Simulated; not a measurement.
Ba2PdO3 (started from an entry of an open crystallographic database), relaxed with r2SCAN. Space group Immm (No. 71), orthorhombic; conventional cell a = 3.848 Å, b = 4.101 Å, c = 13.308 Å, 17.51 Å³ an atom. Ba has 7 O at 2.66–2.81 Å; Pd has 4 O at 2.05–2.06 Å; O has 2 Pd at 2.05 Å and 4 Ba at 2.73 Å; O has 1 Pd at 2.06 Å and 5 Ba at 2.66–2.81 Å.

The axes x, y and z are those of this cell:
```xyz
6
Lattice="-1.9242 2.0507 6.6542 1.9242 -2.0507 6.6542 1.9242 2.0507 -6.6542" Properties=species:S:1:pos:R:3 pbc="T T T"
Ba    0.0000    0.0000    8.5892
Ba    0.0000    0.0000    4.7191
Pd    0.0000    0.0000    0.0000
O     0.0000    2.0507    0.0000
O     0.0000    0.0000   11.2504
O     0.0000    0.0000    2.0579
```

Unstrained: HSE06 gives an indirect gap of 1.682 eV, from k = (-0.005, -0.005, -0.495) to X; the least direct gap is 2.128 eV at X. Meshes: HSE06 6×6×6. Strains are changes of length per length. After each strain the atoms were relaxed again with r2SCAN in this cell and within any symmetry left, so distortions that break it or need a larger cell weren't tested; points keep the names that they have in the unstrained zone. Calculated for a static, non-magnetic cell.

Q: Estimate what isotropic +1.63 % on every length does to the gap.

A: HSE06: the gap goes from 1.682 to 1.650 eV (-0.032 eV).

Q: Apply biaxial -5.69 % in x and y, z held. How far does the gap move, against the unstrained cell?

A: HSE06: the gap goes from 1.682 to 1.807 eV (+0.125 eV).

The runs are scalar-relativistic, without spin-orbit coupling.

Where an edge lies off the special points, it is a point of the mesh or the k point where a search put PBE's edge or least direct gap, reused for the other functionals, whose own edges may lie a little apart.

Coordinates of k points refer to the reciprocal vectors of the primitive cell of the runs.

Run times: 3 timed runs behind this (HSE06 single point; inputs of 6 atoms) took 5.6 to 7.4 min of wall time each, on 4 threads of Arm Neoverse V1. Launch command: `dft run input.yaml --threads 4 --pin off --max-ram 4608MiB --backend cpu --events-out ev --progress --plain --runs-dir out`. The hosts were shared, so the times are rough. The program was a development build.
